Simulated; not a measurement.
**Calculated Ca-43 NMR of the central transition for Ca₃SiO₅**

Cell: a Materials Project structure (computed, not necessarily an observed phase), taken as it stands.

Space group R3m:H (No. 160); a = 7.1798, c = 25.4651 Å, γ = 120.00°.

| site | Wyckoff | site symmetry | x | y | z |
| --- | --- | --- | --- | --- | --- |
| Ca1 | 9b | .m | 0.8332 | 0.1668 | 0.6648 |
| Ca3 | 9b | .m | 0.6992 | 0.8496 | 0.5545 |
| Ca4 | 9b | .m | 0.8497 | 0.6993 | 0.4425 |
| Si10 | 3a | 3m | 0.0000 | 0.0000 | 0.7786 |
| Si11 | 3a | 3m | 0.0000 | 0.0000 | 0.9926 |
| Si12 | 3a | 3m | 0.0000 | 0.0000 | 0.2137 |
| O13 | 3a | 3m | 0.0000 | 0.0000 | 0.9271 |
| O14 | 9b | .m | 0.4184 | 0.2092 | 0.5699 |
| O15 | 9b | .m | 0.2078 | 0.7922 | 0.4657 |
| O16 | 3a | 3m | 0.0000 | 0.0000 | 0.7143 |
| O19 | 9b | .m | 0.4163 | 0.2081 | 0.3481 |
| O20 | 3a | 3m | 0.0000 | 0.0000 | 0.1479 |
| O23 | 3a | 3m | 0.0000 | 0.0000 | 0.4997 |
| O25 | 3a | 3m | 0.0000 | 0.0000 | 0.6140 |
| O26 | 3a | 3m | 0.0000 | 0.0000 | 0.3842 |

One atom of each set is listed; the run and its k-mesh use a cell of 27 atoms with edges of 9.45, 9.45, 9.45 Å.

All values are calculated (DFT, PBE, plane waves and PAW, scalar-relativistic, 420 eV cutoff, Γ-centred 4×4×4 k-points, Fermi–Dirac smearing 0.02 eV), not measured.

Ca-43 has I = 7/2 and Q = -40.80 mb (Pyykkö 2018); at 9.4 T its Larmor frequency is ν₀ = 27.0 MHz. Only the quadrupole interaction is simulated: positions count from each site's isotropic chemical shift, and J coupling is left out, as are shift anisotropy and dipolar coupling, which fast spinning averages.

The Ca sites: Ca1 (3 atoms; 6 O at 2.41–2.47 Å); Ca3 (3 atoms; 6 O at 2.33–2.49 Å); Ca4 (3 atoms; 6 O at 2.37–2.51 Å).

Fitted components of the simulated spectrum:

```
component  |C_Q| (MHz)     η
        A         1.33  0.43
        B         1.69  0.05
        C         3.03  0.45
```

(1) Which site most likely gives which component?

## Answers

(1) By the calculation, A is Ca3, B is Ca4, C is Ca1. Like point charges on the first shell alone (each adding as 1/d³) would give the same order, so the shape of the shell goes a long way to explain it.

Time and hardware: the run behind this (27 atoms in its input) took 1.7 min of wall time on one thread of Arm Neoverse V2. The command was `dft run input.yaml --threads 1 --pin off --max-ram 2560MiB --backend cpu --events-out ev --progress --plain --runs-dir out`. The host was shared, and the program was a development build.
